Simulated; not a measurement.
## SnP: what symmetry allows forces and stress to be

```xyz
2
Lattice="-1.9844 1.9844 3.1782 1.9844 -1.9844 3.1782 1.9844 1.9844 -3.1782" Properties=species:S:1:pos:R:3 pbc="T T T"
Sn    0.0000    0.0000   -0.2665
P     0.0000    0.0000    2.9871
```

Theory: DFT PBE, scalar-relativistic, plane waves, PAW.

Plane waves to 420 eV, a k mesh through Γ of 16×16×16 on the computed 2-atom cell and Gaussian smearing (0.10 eV); no spin polarisation.

This distorted cell has space group I4mm, with 8 operations.

**Question.** Without a calculation: in which directions can each atom feel a force?

**Answer.** A force must be left unchanged by every operation that keeps its atom in place, so it lies in the space that those operations leave fixed. Atoms that the group maps onto each other feel forces of one size.
```json
{"atom": "Sn1", "site symmetry": "4mm", "operations at the site": "8", "equivalent to atom": "1", "allowed force (Cartesian)": "along (0.00, 0.00, 1.00)"}
{"atom": "P2", "site symmetry": "4mm", "operations at the site": "8", "equivalent to atom": "2", "allowed force (Cartesian)": "along (0.00, 0.00, 1.00)"}
```

That leaves 2 independent force components of 6, tied by 1 condition that the forces sum to zero, so 1 remains. A relaxation in this cell that keeps the symmetry moves the atoms in these directions alone.

**Question.** And the stress tensor?

**Answer.** It must be invariant under the point group, which leaves 2 independent components: yz, xz, xy vanish; xx = yy.

**Question.** Do the computed values obey this?

**Answer.** Yes. Forces (eV/Å):
```
Sn1  0.000  0.000 -0.236
P2   0.000  0.000  0.236
```

Stress (GPa, compression positive, xx yy zz yz xz xy): -4.12 -4.12 -9.11 0.00 0.00 0.00. The program imposes the same operations on density, forces and stress, so this confirms the analysis and is no independent test of the calculation.

Cost: the PBE single point behind this (2 atoms in its input) took 67 s (wall time) on one thread (processor not recorded). Command: `dft run input.yaml --threads 1 --pin off --max-ram 1331MiB --backend cpu --events-out ev --progress --plain --runs-dir out`. The program was a development build.
